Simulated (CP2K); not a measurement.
Runs of CP2K 2026.2 on AlPt3. The structure is cubic, space group Pm-3m (No. 221). Conventional cell: a = 3.890 Å, b = 3.890 Å, c = 3.890 Å, α = 90.00°, β = 90.00°, γ = 90.00°. Pt (site symmetry 4/mmm) is surrounded by 8 Pt at 2.75 Å and 4 Al at 2.75 Å. Al (site symmetry m-3m) is surrounded by 12 Pt at 2.75 Å. The cell comes from a database or a generator and needn't be the stable form of this composition.

| level | cutoff of the non-local correlation (Ry) | gap on the mesh (eV) | pressure (GPa) |
| --- | --- | --- | --- |
| r2SCAN | - | none | 0.6 |
| LDA | - | none | -5.7 |
| vdW-DF-cx | 300 | none | -0.5 |
| BEEF-vdW | 300 | none | (b) |
| PBE | - | none | 5.0 |
| PBEsol | - | none | -2.4 |
| BLYP | - | none | (a) |

Alike in all rows: task atomic charges; potentials or basis POTENTIAL_UZH Pt GTH-PBE-q18, Al GTH-PBE-q3; TZVP-MOLOPT-PBE-GTH basis; no spin polarisation; cell as given; k mesh 7 × 7 × 7; smearing fermi-dirac 0.05 eV.

Estimate the missing entries.

(a) 16.3; (b) 8.6.

Caveats: the basis of atomic orbitals isn't converged, which shifts pressures, moduli and gaps; the potentials were made for another functional, which shifts forces and pressure (some runs).

A k mesh can miss the band edges, and the runs leave out spin-orbit coupling on Pt.

A gap of «none» marks a metal or a gap under the smearing width.

Time and hardware: 7 timed runs behind this (inputs of 4 atoms) needed 66 s to 2.6 min of wall time each (median 70 s), on one thread of Arm Neoverse V2. Launch command: `OMP_NUM_THREADS=1 cp2k.psmp -i alpt3_charges.inp -o alpt3_charges.out`. The hosts were shared, so the times are rough.
